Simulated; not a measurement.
## A crystal of composition SF6 at more than one level of theory

Plane-wave PAW calculations, scalar-relativistic unless spin-orbit coupling is named; Γ-centred meshes, relaxations with the symmetry kept. Pressure is positive in compression. No spin polarisation at the first level.

Cutoff 420 eV; k points 6×6×6 on the computed 7-atom cell (Γ-centred); Gaussian smearing, width 0.02 eV; no spin polarisation.

Structure relaxed with PBE+D3(BJ):

```cif
data_structure
_symmetry_space_group_name_H-M 'P 1'
_symmetry_Int_Tables_number 1
_cell_length_a 5.1595
_cell_length_b 5.1595
_cell_length_c 5.1595
_cell_angle_alpha 109.471
_cell_angle_beta 109.471
_cell_angle_gamma 109.471
_cell_volume 105.73
loop_
_atom_site_label
_atom_site_type_symbol
_atom_site_fract_x
_atom_site_fract_y
_atom_site_fract_z
_atom_site_occupancy
S1 S 0.00000 0.00000 0.00000 1
F1 F 0.73246 0.73246 0.00000 1
F2 F 0.26754 0.26754 0.00000 1
F3 F 0.00000 0.26754 0.26754 1
F4 F 0.00000 0.73246 0.73246 1
F5 F 0.73246 0.00000 0.73246 1
F6 F 0.26754 0.00000 0.26754 1
```

What changes with r2SCAN (relaxed anew)?

| level | cell | cutoff (eV) | k mesh | primitive cell | V (Å³/atom) | P (GPa; residual where relaxed) | gap on mesh (eV) |
| --- | --- | --- | --- | --- | --- | --- | --- |
| PBE+D3(BJ) | relaxed | 420 | 6×6×6 | a = 5.16 Å, b = 5.16 Å, c = 5.16 Å, α = 109.47°, β = 109.47°, γ = 109.47° | 15.1 | 0.01 | 5.96 |
| r2SCAN | relaxed | 500 | 6×6×6 | a = 5.09 Å, b = 5.09 Å, c = 5.09 Å, α = 109.47°, β = 109.47°, γ = 109.47° | 14.5 | -0.01 | 7.40 |

Cost: 2 runs of about 1.1 core-minutes in all, on Arm Neoverse V2 (shared hosts).